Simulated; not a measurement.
LuTe under changes of volume

One of the cells (26.477 Å³/atom); the others are scaled copies at fixed shape and fractional positions:

```
Lu Te
1.0
     0.00000    2.98050    2.98050
     2.98050    0.00000    2.98050
     2.98050    2.98050    0.00000
Lu Te
1 1
Direct
  0.00000 0.00000 0.00000
  0.50000 0.50000 0.50000
```

| Quantity | Value |
| --- | --- |
| Program | unnamed code |
| Functional | PBE |
| Potentials or basis | all-electron LAPW, scalar-relativistic |
| Cutoff | 248 eV (chosen from the basis error) |
| Basis error allowed | 0.0005 eV/atom |
| k mesh | 8 × 8 × 8 |
| Occupations | fermi-dirac, width 0.05 eV |
| Spin | no spin polarisation |

```csv
volume (Å³/atom),energy over the lowest point (meV/atom),pressure (GPa)
24.888,68.54,8.7
25.418,43.23,6.6
25.947,24.31,4.8
26.477,?,?
27.006,3.25,1.7
27.536,0.00,0.3
28.066,0.84,-0.8
```

Q: What does the run at 26.477 Å³/atom give?

A: Energy over the lowest point 11.17 meV/atom; pressure 3.2 GPa.

Worked out: A Birch-Murnaghan fit of order 3 (a polynomial in V^(-2/3)) to the other rows has its minimum at 27.68 Å³/atom with B0 = V·E''(V) = 64 GPa and B' = 4.6. It gives 11.20 meV/atom at 26.477 Å³/atom, against the run's 11.17, and -dE/dV = 3.2 GPa, against 3.2.

Energies are extrapolated to zero smearing.

The runs don't all hold the same shells in valence.

Time and hardware: 7 timed runs behind this (PBE single point; inputs of 2 atoms) took 14 to 18 s of wall time each (median 15 s), on one thread of Intel Xeon Platinum 8259CL (Skylake/Cascade Lake). Launch command: `dft run input.yaml --threads 1 --pin off --max-ram 3072MiB --backend cpu --events-out ev --progress --plain --runs-dir out`. The hosts were shared, so the times are rough. The program was a development build.
